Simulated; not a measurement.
# SnSe2 (P-3m1): relaxation of cell and atoms with r2SCAN

Aim: the relaxation of cell and atoms of SnSe2 with r2SCAN.

Program: an electronic-structure code. These are calculated values, not measurements. Logs are shortened: lines on timing, memory, paths and dates and some standing lists are left out, and cuts for length are marked.

## (1) The structure

It takes space group P-3m1 (No. 164, trigonal). The conventional cell has a = 3.811 Å, b = 3.811 Å, c = 6.136 Å, α = 90.00°, β = 90.00°, γ = 120.00°. Sn (site symmetry -3m) is surrounded by 6 Se at 2.68 Å. Se (site symmetry 3m) has 3 Sn at 2.68 Å as nearest neighbours.

## (2) Relaxation of cell and atoms, r2SCAN, target pressure 30 GPa, at which the enthalpy is minimised

input.yaml

```yaml
crystal:
  lattice:
    - [3.811, 0.0, 0.0]
    - [-1.9055, 3.3004228138, 0.0]
    - [0.0, 0.0, 6.136]
  atoms:
    - { symbol: Sn, position: [0.0, 0.0, 0.0] }
    - { symbol: Se, position: [0.6666666667, 0.3333333333, 0.751] }
    - { symbol: Se, position: [0.3333333333, 0.6666666667, 0.249] }
hamiltonian:
  xc: r2scan
  pseudopotentials: { kind: paw }
kpoints:
  mp_grid: { grid: [8, 8, 5] }
scf:
  occupations: { method: fermi_dirac, width: 0.05 }
output:
  forces: true
  stress: true
  eigenvalues: true
relax:
  f_tol: 0.01
  max_steps: 40
  cell: { stress_tol: 0.05, p_target: 30.0 }
```

Potentials or basis: built-in PAW.

Run with:

```sh
> dft run input.yaml --threads 2 --pin off --max-ram 5632MiB --backend cpu --events-out ev --progress --plain --runs-dir out
```

Log:

```text
Warning: RAYON_NUM_THREADS=2 ignored (pool sized by the plan → 2); use --threads N
Engine: dft, aarch64-unknown-linux-gnu
Pseudopotentials: kind: paw
Pseudopotential: Sn, paw, valence charge 14, recommended cutoff 500 eV (meta_gga), Sn.paw
Pseudopotential: Se, paw, valence charge 16, recommended cutoff 500 eV (meta_gga), Se.paw
Functional definition: r2SCAN
  parameter k0 = 0.174
  parameter k1 = 0.065
  parameter a1 = 4.9479
  exchange = r2scan_x(k0 = k0, k1 = k1, a1 = a1)
  correlation = r2scan_c
Crystal: 3 atoms, lattice volume = 77.178 Å³
Basis set: ecut = 500 eV, 1949 PW (Γ), exchange–correlation on 120×120×180 points (64 copies of the dense FFT grid, shifted against one another)
Bands: 28, of which v1, the nominal top of the filled ones, is band 23 counted from 1 (22 counted from 0)
Symmetry: 12 space group operations
Space group: P-3m1 (ITA 164), of the structure as read, at distance tolerance 4.3e-5 Å
k-points: 40 of 320
Non-local potential: Sn, projectors of the file, l = 0: 2, l = 1: 2, l = 2: 2, l = 3: 2
Non-local potential: Se, projectors of the file, l = 0: 2, l = 1: 2, l = 2: 3, l = 3: 1
PAW form: soft (Blöchl's): semilocal exchange-correlation on the pseudo side does not see the compensation charge
PAW frozen core: Sn, regenerated for the run's functional (the file was generated under x = pbe(κ = 0.804, μ = 0.2195149727645171), c = pbe(β = 0.06672455060314922))
PAW frozen core: Se, regenerated for the run's functional (the file was generated under x = pbe(κ = 0.804, μ = 0.2195149727645171), c = pbe(β = 0.06672455060314922))
PAW one-centre angular grid: Sn, 590 points (default); XC on 249 of its mesh's 2787 points in the sphere
PAW one-centre angular grid: Se, 590 points (default); XC on 160 Gauss nodes
Initial density: superposition of atomic densities (neutral atoms: chi_scale 0, normalization atom), corrected by the library's trained network
Initial wavefunctions: pseudopotential atomic-orbital guess
Functional: x = r2scan, c = r2scan; τ floored in thin density (d = 2e-4 eV/Å³)
SCF iter   1: F=—  HF=-16996.101574 eV  |F-HF|=—  |Δ(HF+E_count)|=         —  Δρ=6.55e-3  dr2=5.23e-2  dr2_τ=8.35e-3  ethr=1.77e-3  ⟨swp⟩=6.5  Hψ=5000  notcnv=0
preconditioner: auto → Resta (q_TF=auto, 2.503 Å⁻¹)  ε∞=2.6  [insulator: Δε(μ)=1.145 eV  Ē_g=17.044 eV  σ=0.050 eV  W_gap=1.00  n_scr=22 (ndim 8)  ℏωp=21.6 eV  f_vac=0.081  D(μ)=0.00/eV (n_scr^D=0)  ε∞_Penn≈2.6]
SCF iter   2: F=—  HF=-16996.120179 eV  |F-HF|=—  |Δ(HF+E_count)|=   1.86e-2  Δρ=3.09e-3  dr2=5.65e-3  dr2_τ=2.02e-4  ethr=1.14e-4  ⟨swp⟩=2.5  Hψ=2212  notcnv=0  defer=23
SCF iter   3: F=—  HF=-16996.120485 eV  |F-HF|=—  |Δ(HF+E_count)|=   3.06e-4  Δρ=1.16e-3  dr2=7.13e-4  dr2_τ=1.37e-5  ethr=1.23e-5  ⟨swp⟩=2.8  Hψ=1866  notcnv=0  defer=23
SCF iter   4: F=—  HF=-16996.120554 eV  |F-HF|=—  |Δ(HF+E_count)|=   6.90e-5  Δρ=2.42e-4  dr2=2.53e-5  dr2_τ=1.04e-6  ethr=1.55e-6  ⟨swp⟩=2.2  Hψ=1517  notcnv=0  defer=23
SCF iter   5: F=—  HF=-16996.120565 eV  |F-HF|=—  |Δ(HF+E_count)|=   1.09e-5  Δρ=7.33e-5  dr2=2.52e-6  dr2_τ=6.01e-8  ethr=5.50e-8  ⟨swp⟩=2.0  Hψ=1919  notcnv=0  defer=23
SCF iter   6: F=-16996.120567 eV  HF=-16996.120567 eV  |F-HF|=1.46e-8  |Δ(HF+E_count)|=   1.77e-6  Δρ=6.76e-6  dr2=3.40e-8  dr2_τ=6.87e-10  ethr=2.17e-10  ⟨swp⟩=6.3  Hψ=5304  notcnv=0
SCF 1 converged in 6 iterations: F = -16996.120567 eV  dr2 = 3.40e-8
relax step   1: F+E_penalty+E_count = -16996.12056663 eV  Δ(F+E_penalty+E_count) = +0.000e0 eV  max|allowed force component| = 5.174e-1 eV/Å  Δτ_max = 0.0000 Å  P = +3.573 GPa  Ω = 77.178 Å³  (6 SCF iters, dr2 threshold 1.00e-7 eV, accepted)
Crystal: 3 atoms, lattice volume = 66.586 Å³
Basis set: ecut = 500 eV, 1725 PW (Γ), exchange–correlation on 120×120×180 points (64 copies of the dense FFT grid, shifted against one another)
[... 65 lines left out ...]
preconditioner: auto → Kerker (q_TF=auto, 2.632 Å⁻¹)  [metal: Δε(μ)=0.127 eV  Ē_g=17.919 eV  σ=0.050 eV  W_gap=0.50  n_scr=22 (ndim 8)  ℏωp=25.1 eV  f_vac=0.006  D(μ)=0.18/eV (n_scr^D=0)]
SCF iter   3: F=—  HF=-16994.667383 eV  |F-HF|=—  |Δ(HF+E_count)|=   1.66e-7  Δρ=3.12e-5  dr2=5.82e-7  dr2_τ=7.45e-9  ethr=4.57e-9  ⟨swp⟩=2.3  Hψ=1342  notcnv=0
SCF iter   4: F=—  HF=-16994.667383 eV  |F-HF|=—  |Δ(HF+E_count)|=   1.55e-7  Δρ=8.91e-6  dr2=8.47e-8  dr2_τ=1.57e-9  ethr=1.26e-9  ⟨swp⟩=3.0  Hψ=1857  notcnv=0
SCF iter   5: F=-16994.667383 eV  HF=-16994.667383 eV  |F-HF|=3.93e-10  |Δ(HF+E_count)|=   1.21e-8  Δρ=3.83e-6  dr2=1.09e-8  dr2_τ=1.20e-10  ethr=5.32e-11  ⟨swp⟩=4.8  Hψ=3865  notcnv=0
SCF 7 converged in 5 iterations: F = -16994.667383 eV  dr2 = 1.09e-8
relax step   7: F+E_penalty+E_count = -16994.66738308 eV  Δ(F+E_penalty+E_count) = -5.365e-3 eV  max|allowed force component| = 5.516e-5 eV/Å  Δτ_max = 0.0004 Å  P = +29.990 GPa  Ω = 57.032 Å³  energy of the carried Pulay correction = +9.254e-4 eV  (5 SCF iters, dr2 threshold 2.45e-8 eV, accepted)
Basis set: ecut = 500 eV, 1483 PW (Γ), exchange–correlation on 108×108×160 points (64 copies of the dense FFT grid, shifted against one another)
Initial wavefunctions: pseudopotential atomic-orbital guess (no wavefunctions were taken with the density)
iter 1 solved again at ethr=1.59e-7 eV; its pass at ethr=3.10e-3 eV (dr2=7.33e-5 eV) is discarded
SCF iter   1: F=—  HF=-16994.666866 eV  |F-HF|=—  |Δ(HF+E_count)|=         —  Δρ=5.27e-5  dr2=1.23e-7  dr2_τ=7.01e-7  ethr=1.59e-7  ⟨swp⟩=2.5  Hψ=7378  notcnv=0
preconditioner: auto → Kerker (q_TF=auto, 2.632 Å⁻¹)  [metal: Δε(μ)=0.126 eV  Ē_g=17.920 eV  σ=0.050 eV  W_gap=0.50  n_scr=22 (ndim 8)  ℏωp=25.1 eV  f_vac=0.006  D(μ)=0.18/eV (n_scr^D=0)]
SCF iter   2: F=—  HF=-16994.666868 eV  |F-HF|=—  |Δ(HF+E_count)|=   2.41e-6  Δρ=2.79e-5  dr2=3.80e-8  dr2_τ=2.73e-8  ethr=2.68e-10  ⟨swp⟩=2.2  Hψ=2009  notcnv=0
SCF iter   3: F=—  HF=-16994.666869 eV  |F-HF|=—  |Δ(HF+E_count)|=   6.37e-7  Δρ=3.26e-6  dr2=1.50e-9  dr2_τ=3.46e-10  ethr=8.26e-11  ⟨swp⟩=2.0  Hψ=1643  notcnv=0
SCF iter   4: F=—  HF=-16994.666869 eV  |F-HF|=—  |Δ(HF+E_count)|=   8.23e-9  Δρ=5.77e-7  dr2=1.88e-10  dr2_τ=6.84e-12  ethr=3.27e-12  ⟨swp⟩=2.0  Hψ=2041  notcnv=0
SCF iter   5: F=—  HF=-16994.666869 eV  |F-HF|=—  |Δ(HF+E_count)|=  5.82e-11  Δρ=2.67e-7  dr2=5.37e-11  dr2_τ=1.58e-12  ethr=1.00e-12  ⟨swp⟩=6.0  Hψ=5287  notcnv=0
SCF iter   6: F=-16994.666869 eV  HF=-16994.666869 eV  |F-HF|=0.00e0  |Δ(HF+E_count)|=  3.64e-12  Δρ=9.54e-8  dr2=6.32e-12  dr2_τ=1.13e-13  ethr=1.00e-12  ⟨swp⟩=5.5  Hψ=4966  notcnv=0
SCF 8 converged in 6 iterations: F = -16994.666869 eV  dr2 = 6.32e-12
relax step   8: F+E_penalty+E_count = -16994.66686874 eV  Δ(F+E_penalty+E_count) = +5.143e-4 eV  max|allowed force component| = 1.884e-4 eV/Å  Δτ_max = 0.0000 Å  P = +29.988 GPa  Ω = 57.032 Å³  stress off target by 1.87e-2 GPa  SCF on the basis re-selected at this cell (its energy is not comparable with the rows above)  (6 SCF iters)
basis re-selected at this cell: Δ(F+E_penalty+E_count) = +5.143e-4 eV, ΔP = -0.002 GPa vs the last step (what re-selecting the basis moved, of the pressure what is left beyond the Pulay correction that the steps carried, after the strain that the cell walked since its last selection, with what the two solves' SCF thresholds leave and, on support functions, any second-order correction that the steps lacked; it is no measure of the basis error at this ecutwfc). The dense FFT grid was sized anew with the basis: this SCF ran on 27×27×40 points, the steps before it on 30×30×45, so part of this shift can come from that change (see relax.cell in the input reference). This SCF's stress stands 1.87e-2 GPa from its target on what of the cell is left free (relax.cell.stress_tol is 5.00e-2 GPa) and its largest allowed force component is 1.88e-4 eV/Å (relax.f_tol is 1.00e-2 eV/Å): within both
SCF converged after 6 iterations
Free energy (F): -16994.666869 eV
Harris-Foulkes:  -16994.666869 eV  (|F-HF|=0.00e0)
Internal energy: -16994.665115 eV  (E = F + TS)
E sigma→0 (E₀):  -16994.665992 eV
Entropy (-TS):   -0.001753 eV (-0.584 meV/atom)
Fermi energy:    13.890223 eV
--- Per-component energies (eV) ---
  E_band       = -677.396014
  E_kinetic    = 438.263025
  E_local      = -4806.569901  (includes V_loc(G=0)·N_el)
  E_nonlocal   = -1222.145204
  E_hartree    = 2587.614419
  E_xc         = -576.132738
  E_vxc        = -322.668198  (∫ρ·V_xc dr)
  E_paw        = -8013.704457  (= ΣΔE_a)
  E_vpaw       = 43.748239  (= ΣTr[D̂ρ^β])
  E_aug_tail   = -0.000409  (compensation charges beyond the density's cutoff)
  E_vtau       = 16.747618  (kinetic-family band-sum trace: ∫τ·v_τ [+ j·A + Jᵃ·Aᵃ] dr)
  E_ewald      = -5399.195630
  E_core_change = -2.794221  (= ΣΔE_core)
  E_smearing   = -0.001753  (= −TS)
  E_closure    = 0.000000  (closes the sum)
  Σ components = -16994.666869   (vs F -16994.666869, Δ=0.00e0)
--- Forces (eV/Å), atoms counted from 1 ---
  atom   1  Sn    -0.00000000     0.00000000     0.00000000
  atom   2  Se    -0.00000000    -0.00000000    -0.00018842
  atom   3  Se     0.00000000     0.00000000     0.00018842
  max |Σ_I F_I| component: 4.63e-18 eV/Å
--- Stress (GPa, compression-positive) ---
       29.992075      -0.000000       0.000000
       -0.000000      29.992075       0.000000
        0.000000       0.000000      29.981295
  P = ⅓ Tr σ = 29.9885 GPa (299.885 kbar)
--- Band table (eV; the first three rows and the last of 40) ---
  k-point 0: bands = ["-34.9013", "-34.9013", "-34.8941", "-34.8910", "-34.8889", "-34.8889", "-34.8810", "-34.8810", "-34.8786", "-34.8786", "-9.1042", "-9.1042", "-9.0322", "-8.9998", "-8.9998", "-3.3776", "0.0065", "4.7613", "12.0781", "12.0781", "12.5060", "12.5060", "13.8683", "15.7745", "17.0969", "18.9676", "18.9676", "22.0539"]
  k-point 1: bands = ["-34.9011", "-34.9011", "-34.8943", "-34.8908", "-34.8892", "-34.8892", "-34.8811", "-34.8811", "-34.8786", "-34.8786", "-9.1042", "-9.1042", "-9.0313", "-8.9999", "-8.9999", "-3.1788", "-0.5966", "5.6929", "11.9267", "11.9267", "12.4897", "12.7696", "12.7696", "16.3961", "17.4492", "18.4887", "18.4887", "21.2403"]
  k-point 2: bands = ["-34.9008", "-34.9008", "-34.8944", "-34.8906", "-34.8896", "-34.8896", "-34.8811", "-34.8811", "-34.8784", "-34.8784", "-9.1041", "-9.1041", "-9.0299", "-9.0000", "-9.0000", "-2.5965", "-1.6682", "7.7010", "10.1816", "11.7967", "11.7967", "13.1039", "13.1039", "17.0083", "17.8376", "17.8376", "17.9437", "20.0845"]
  k-point 39: bands = ["-34.9015", "-34.8976", "-34.8960", "-34.8905", "-34.8896", "-34.8888", "-34.8804", "-34.8789", "-34.8788", "-34.8779", "-9.1842", "-9.1228", "-9.0190", "-8.9840", "-8.9605", "-0.0905", "0.1052", "4.9025", "6.6576", "7.2913", "8.0544", "12.6919", "13.2937", "16.4682", "18.0087", "18.5085", "20.0106", "21.2808"]
--- Relaxed structure (7 steps of the walk, 7 accepted, 1 SCFs on fresh bases) ---
  F+E_penalty+E_count = -16994.66686874 eV   max|allowed force component| = 1.884e-4 eV/Å   (the final SCF, on the basis selected at the relaxed cell)
  cell:  # Å, volume = 57.0324 Å³
    - [3.559402392703089, -1.2009912383096349e-32, -1.0693917032826264e-16]
    - [-1.7797011963515446, 3.0825328943719903, 5.346958516413132e-17]
    - [-1.7218020182011437e-16, 4.34848336532466e-33, 5.198005935572919]
  atoms:
    - { symbol: Sn, position: [-2.0834209088601605e-35, -6.078545503346176e-37, -7.538998157222107e-19] }
    - { symbol: Se, position: [0.6666666666666665, 0.3333333333333333, 0.7000445404827086] }
    - { symbol: Se, position: [0.3333333333333333, 0.6666666666666666, 0.2999554595172913] }
```

Wall time 52 s (2 threads of Arm Neoverse V1, shared host); peak memory 0.6 GiB.

What came out:

```yaml
Free_energy: -16994.6669 eV
Relaxed_volume: 19.01 Å³/atom
Relaxed_cell: a = 3.559 Å, b = 3.559 Å, c = 5.198 Å, α = 90.00°, β = 90.00°, γ = 120.00°
Space_group_after_relaxing_to_0.05_Å: P-3m1 (No. 164)
Energy_change_on_relaxing_the_enthalpy_is_what_falls: +484.6 meV/atom
Ionic_steps: 8
Pressure_after_relaxing: 30.0 GPa
Band_gap_on_the_k_mesh: none (metal or under the smearing width)
```

The path:
| step | energy change (eV) | largest force (eV/Å) | volume (Å³) |
| --- | --- | --- | --- |
| 1 | 0.0000 | 0.5174 | 77.18 |
| 2 | 0.4850 | 1.2796 | 66.59 |
| 3 | 1.1125 | 0.8281 | 59.69 |
| 4 | 1.6303 | 0.1712 | 56.16 |
| 5 | 1.4909 | 0.0344 | 56.84 |
| 6 | 1.4585 | 0.0096 | 57.00 |
| 7 | 1.4532 | 0.0001 | 57.03 |
| 8 | 1.4537 | 0.0002 | 57.03 |

Final structure:
```cif
data_structure
_symmetry_space_group_name_H-M 'P 1'
_symmetry_Int_Tables_number 1
_cell_length_a 3.5594
_cell_length_b 3.5594
_cell_length_c 5.1980
_cell_angle_alpha 90.000
_cell_angle_beta 90.000
_cell_angle_gamma 120.000
_cell_volume 57.03
loop_
_atom_site_label
_atom_site_type_symbol
_atom_site_fract_x
_atom_site_fract_y
_atom_site_fract_z
_atom_site_occupancy
Sn1 Sn 0.00000 0.00000 0.00000 1
Se1 Se 0.66667 0.33333 0.70004 1
Se2 Se 0.33333 0.66667 0.29996 1
```

Levels at points of the mesh, in eV from the Fermi level:
```
            k point  band 21  band 22  band 23  band 24  band 25  band 26
 (0.00, 0.00, 0.00)    -1.38    -1.38    -0.02     1.88     3.21     5.08
(0.00, -0.50, 0.00)    -4.52    -4.07    -0.66     1.88     3.58     3.68
```

Caveat: the volume moved by over 15 %; the plane-wave basis is chosen anew once the cell has moved, so the energies of steps on either side of that aren't comparable; the PAW data sets come from PBE, with cores solved anew for the run's functional, which leaves a small shift of forces and pressure.
